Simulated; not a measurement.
TaRu: Seebeck coefficient and carrier response

These are results of DFT PBE, scalar-relativistic, plane waves, PAW, not measurements. Settings: 420 eV plane-wave cutoff, Γ-centred 14×14×12 mesh, Fermi-Dirac smearing of 0.15 eV. No spin polarisation.

The cell, relaxed at this level:
```
CELL_PARAMETERS angstrom
3.06098 0.00000 0.00000
0.00000 3.06098 0.00000
0.00000 0.00000 3.41719
ATOMIC_POSITIONS crystal
Ta 0.50000 0.50000 0.50000
Ru 0.00000 0.00000 0.00000
```

In a metal these results depend on the k mesh and the smearing. Spin–orbit coupling is left out, which matters for heavy elements.

Constant relaxation time and rigid bands. The levels are interpolated over the whole zone and filled by a Fermi function at the stated temperature, with the chemical potential set by the electron count. Seebeck coefficients of a few μV/K are small differences and uncertain even in sign.

(1) Give the Drude plasma energies, the density of states at the chemical potential and σ/τ at 300 K.

(2) And the Seebeck coefficient (μV/K)?

Answers

(1)
* Plasma energy xx, yy, zz: 6.62, 6.62, 7.08 eV
* Density of states (thermally broadened): 1.99 states/eV/cell
* Conductivity over τ, xx, yy, zz: 9.0, 9.0, 10.2 ×10²⁰ (Ω·m·s)⁻¹

(2)
| T (K) | Sxx | Syy | Szz |
| --- | --- | --- | --- |
| 300 | -2.8 | -2.8 | 2.0 |
| 600 | -5.6 | -5.6 | 3.8 |
| 900 | -8.2 | -8.2 | 4.4 |

Cost: 1 run of about 2.6 core-minutes, on Arm Neoverse V2 (shared hosts).